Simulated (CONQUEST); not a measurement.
AsP under changes of volume

One of the cells (19.561 Å³/atom); the others are scaled copies at fixed shape and fractional positions:

```xyz
12
Lattice="3.6853 0.0000 0.0000 0.0000 6.3831 0.0000 0.0000 0.0000 9.9788" Properties=species:S:1:pos:R:3 pbc="T T T"
As    0.0000    0.0000    2.2700
As    0.0000    2.1277    8.9225
As    0.0000    4.2554    5.5962
As    1.8426    1.0638    5.5962
As    1.8426    3.1915    2.2700
As    1.8426    5.3192    8.9225
P     0.0000    0.0000    7.7089
P     0.0000    2.1277    4.3826
P     0.0000    4.2554    1.0563
P     1.8426    1.0638    1.0563
P     1.8426    3.1915    7.7089
P     1.8426    5.3192    4.3826
```

The cell comes from a database or a generator and needn't be the stable form of this composition.

```yaml
Program: CONQUEST 1.3
Functional: AM05
Potentials_or_basis: PseudoDojo NC PBEsol, DZ, grid of 32 × 60 × 80 points
k_mesh: 5 × 3 × 2
Occupations: fermi-dirac, width 0.027 eV
Spin: no spin polarisation
```

```csv
volume (Å³/atom),energy over the lowest point (meV/atom),pressure (GPa),gap on the mesh (eV)
18.388,82.21,11.6,0.16
18.779,?,?,?
19.170,36.70,7.2,0.21
19.561,21.55,5.3,0.21
19.952,10.58,3.6,0.20
20.344,3.56,2.1,0.20
20.735,0.00,0.8,0.18
```

**Question.** What does the run at 18.779 Å³/atom give?

**Answer.** Energy over the lowest point 56.77 meV/atom; pressure 9.3 GPa; gap on the mesh 0.19 eV.

Worked out: A Birch-Murnaghan fit of order 3 (a polynomial in V^(-2/3)) to the other rows has its minimum at 20.99 Å³/atom, just outside them, with B0 = V·E''(V) = 63 GPa and B' = 4.9 at fixed shape and positions, which overstates the stiffness. It gives 56.77 meV/atom at 18.779 Å³/atom, against the run's 56.77, and -dE/dV = 9.3 GPa, against 9.3. A parabola through the other rows of the gap, of slope 0.998 eV per unit of ln V there, gives 0.19 eV, against the run's 0.19.

Energies are extrapolated to zero smearing.

Caveats: the potentials were made for another functional, which shifts forces and pressure; the atomic basis is small; the real-space grid is too coarse here: the forces don't sum to zero and aren't listed, and the energy moves when atoms move against the grid; an odd mesh through Γ misses points on the zone boundary, where band edges often lie; the basis of atomic orbitals isn't converged, which shifts pressures, moduli and gaps. Spin-orbit coupling on As is left out.

Time and hardware: 7 timed runs behind this (AM05 equation of state) needed 21 to 25 s of wall time each (median 23 s), on one thread of AMD EPYC 9R45 (Zen 5). Launch command: `Conquest`. The hosts were shared with other jobs.
